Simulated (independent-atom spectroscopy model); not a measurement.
Electron backscattering and penetration of ReI₃

Material: ReI₃, density 5.865 g/cm³ (from a DFT-relaxed cell). Simulated by single-scattering Monte Carlo in a thick homogeneous target (6000 tracks per energy, so values carry statistical noise): Dirac partial-wave elastic cross sections of free atoms and continuous slowing down by the Joy-Luo formula, without straggling or secondary electrons. Tracks are followed down to 3 % of the beam energy or 100 eV, whichever is larger.

Input settings:

```yaml
task: "sem"
elements: ["Re", "I"]
counts: [1, 3]
density: 5.865   # g/cm^3
beam_energy: [5, 15, 30]   # keV
tilt: 60   # deg
```

Beam tilt 60° from the normal.

```csv
beam (keV),backscatter coefficient,mean exit energy / beam energy,depth holding 99 % of tracks (nm),median deposition depth (nm),radius holding 90 % of exits (nm)
5,0.58,0.79,180,43,100
15,0.60,0.82,970,250,530
30,0.61,0.83,2900,800,1600
```

Run: 0.93 s of CPU time on 1 thread of Intel(R) Xeon(R) Processor @ 2.60GHz (shared host), peak memory 0.87 GiB.
